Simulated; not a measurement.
# Equilibrium volume of BeCo by functional

```yaml
crystal:
  lattice:
    - [2.57175, 0.00000, 0.00000]
    - [0.00000, 2.57175, 0.00000]
    - [0.00000, 0.00000, 2.57175]
  atoms:
    - { symbol: Be, position: [0.00000, 0.00000, 0.00000] }
    - { symbol: Co, position: [0.50000, 0.50000, 0.50000] }
```

The conventional cell has a = 2.572 Å, b = 2.572 Å, c = 2.572 Å, α = 90.00°, β = 90.00°, γ = 90.00°. Around Be (atom 1) lie 8 Co at 2.23 Å. Around Co (atom 2) lie 8 Be at 2.23 Å.

The cell is the one relaxed in the Materials Project (mp-2773), not relaxed further here; entries there can be hypothetical.

The magnetic state is the one reached from the start moments; no search over orders was made, so it needn't be the ground state.

All-electron LAPW, scalar-relativistic.

The runs use a Γ-centred 13×13×13 k mesh, Fermi–Dirac smearing of 0.03 eV, basis error target 0.5 meV/atom, spin-polarised from start moments Co2 -2 μB.

With LDA, a Birch–Murnaghan fit over five volumes gives V0 = 8.17 Å³/atom, B0 = 231.4 GPa and B0′ = 4.21. At the listed cell (8.50 Å³/atom) the functionals give these pressures:

```csv
functional,P (GPa)
LDA,-8.63
PBEsol,-1.60
r²SCAN,0.12
PBE,4.96
```

Task: Taking the stiffness at this cell, B = B0 + B0′P = 195.1 GPa, to hold for all functionals, estimate each one's zero-pressure volume for this shape.

Result: Murnaghan's form from the cell, V0 = V (1 − B0′P/B)^(−1/B0′), gives PBEsol 8.44, r²SCAN 8.51, PBE 8.74 Å³/atom, against 8.17 for LDA; in length, PBEsol +1.1 %, r²SCAN +1.4 %, PBE +2.3 % from LDA. Each functional's own stiffness differs, by 20 to 30 % at times, and the shifts of volume are uncertain by as much.

Task: A second PBE run at V/V(cell) = 0.96 gives 14.69 GPa. Use both PBE points to improve its estimate.

Result: The mean modulus over that step is −ΔP/Δln V = 238 GPa. A Murnaghan curve with the same B0′ through both points has B0 = 198 GPa and V0 = 8.71 Å³/atom, which confirms the first estimate of 8.74.

Run times: 9 timed runs behind this (inputs of 2 atoms) took 25 to 54 s of wall time each (median 26 s), on one thread of Arm Neoverse V2 (where recorded). Some hosts were shared with other jobs. The program was a development build.
